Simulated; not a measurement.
Level of theory: DFT PBE+D3(BJ), scalar-relativistic, plane waves, PAW. All cells share a 420 eV cutoff and Γ-centred k meshes spaced at most about 0.3 Å⁻¹ (about 0.25 or finer for metals, 2π included). No spin polarisation.

Each guess is relaxed in cell and atoms at zero pressure, on a coarse mesh first where it starts far from rest and then on a converged one. The steps can't lower the symmetry of the start, but it can rise. Energies are static (0 K, no zero-point motion).

This guess for InAs isn't its lowest structure:

```cif
data_structure
_symmetry_space_group_name_H-M 'P-6m2'
_symmetry_Int_Tables_number 187
_cell_length_a 4.3113
_cell_length_b 4.3113
_cell_length_c 3.7800
_cell_angle_alpha 90.000
_cell_angle_beta 90.000
_cell_angle_gamma 120.000
_cell_volume 60.85
loop_
_atom_site_label
_atom_site_type_symbol
_atom_site_symmetry_multiplicity
_atom_site_Wyckoff_symbol
_atom_site_fract_x
_atom_site_fract_y
_atom_site_fract_z
_atom_site_occupancy
In1 In 1 a 0.00000 0.00000 0.00000 1
As1 As 1 e 0.66667 0.33333 0.00000 1
```

Problem. What does it relax into?

Solution. P-6m2 at 30.4 Å³/atom → P-6m2 at 28.2 Å³/atom. Conventional cell: a = 4.731 Å, c = 2.911 Å. In is surrounded by 3 As at 2.73 Å and 2 In at 2.91 Å; As is surrounded by 3 In at 2.73 Å and 2 As at 2.91 Å.

```cif
data_structure
_symmetry_space_group_name_H-M 'P 1'
_symmetry_Int_Tables_number 1
_cell_length_a 4.7312
_cell_length_b 4.7312
_cell_length_c 2.9109
_cell_angle_alpha 90.000
_cell_angle_beta 90.000
_cell_angle_gamma 120.000
_cell_volume 56.43
loop_
_atom_site_label
_atom_site_type_symbol
_atom_site_fract_x
_atom_site_fract_y
_atom_site_fract_z
_atom_site_occupancy
In1 In 0.00000 0.00000 0.00000 1
As1 As 0.66667 0.33333 0.00000 1
```

Problem. Compare it with the lowest InAs structure at this level.

Solution. It lies 0.39 eV/atom above the lowest of the 3 forms computed, a structure that the Crystallography Open Database (COD) lists, of the zinc blende type. Space group F-43m (No. 216), cubic, a = 6.112 Å. In has 4 As at 2.65 Å; As has 4 In at 2.65 Å. That form has 28.5 Å³/atom and no gap on its mesh, nor has the guess's end. Counting As atoms around In (those within 1.25 times the shortest such distance or 1.15 times the sum of covalent radii), the guess's end has In 3 and the lowest form has In 4.

The zero gap of F-43m may come from the functional, which often closes small gaps. Some structure types and database cells were kept out of the candidates from the start, so a known form may be missing.
